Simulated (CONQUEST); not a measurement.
# SiC (Moissanite 3C) under changes of volume

One of the cells (10.346 Å³/atom); the others are scaled copies at fixed shape and fractional positions:

```
CELL_PARAMETERS angstrom
3.08157 0.00000 0.00000
0.00000 3.08157 0.00000
0.00000 0.00000 4.35800
ATOMIC_POSITIONS crystal
Si 0.00000 0.00000 0.00000
Si 0.50000 0.50000 0.50000
C 0.00000 0.50000 0.25000
C 0.50000 0.00000 0.75000
```

* Program: CONQUEST 1.3
* Functional: LDA
* Potentials or basis: PseudoDojo NC LDA, DZP, grid of 32 × 32 × 48 points
* k mesh: 9 × 9 × 6
* Occupations: fermi-dirac, width 0.05 eV
* Spin: no spin polarisation

```csv
volume (Å³/atom),energy over the lowest point (meV/atom),pressure (GPa),gap on the mesh (eV)
9.725,18.21,12.3,1.23
9.932,5.71,7.0,1.25
10.139,0.00,1.9,1.27
10.346,0.59,-2.7,1.29
10.553,?,?,?
10.760,17.40,-10.1,1.32
10.967,32.62,-13.5,1.34
```

Problem. What does the run at 10.553 Å³/atom give?

Solution. Energy over the lowest point 6.73 meV/atom; pressure -6.6 GPa; gap on the mesh 1.31 eV.

Worked out: A Birch-Murnaghan fit of order 3 (a polynomial in V^(-2/3)) to the other rows has its minimum at 10.22 Å³/atom with B0 = V·E''(V) = 224 GPa and B' = 4.7. It gives 6.55 meV/atom at 10.553 Å³/atom, against the run's 6.73, and -dE/dV = -6.6 GPa, against -6.6. A straight line through the other rows of the gap, of slope 0.901 eV per unit of ln V, gives 1.30 eV, against the run's 1.31.

Energies are extrapolated to zero smearing.

Caveats: an odd mesh through Γ misses points on the zone boundary, where band edges often lie; the basis of atomic orbitals isn't converged, which shifts pressures, moduli and gaps; the run breaks the cell's symmetry a little (some runs).

Cost: 7 timed runs behind this (LDA equation of state) took 2.5 to 2.9 min of wall time each (median 2.8 min), on one thread of Intel Xeon Platinum 8259CL (Skylake/Cascade Lake). Launch command: `Conquest`. The hosts were shared, so the times are rough.
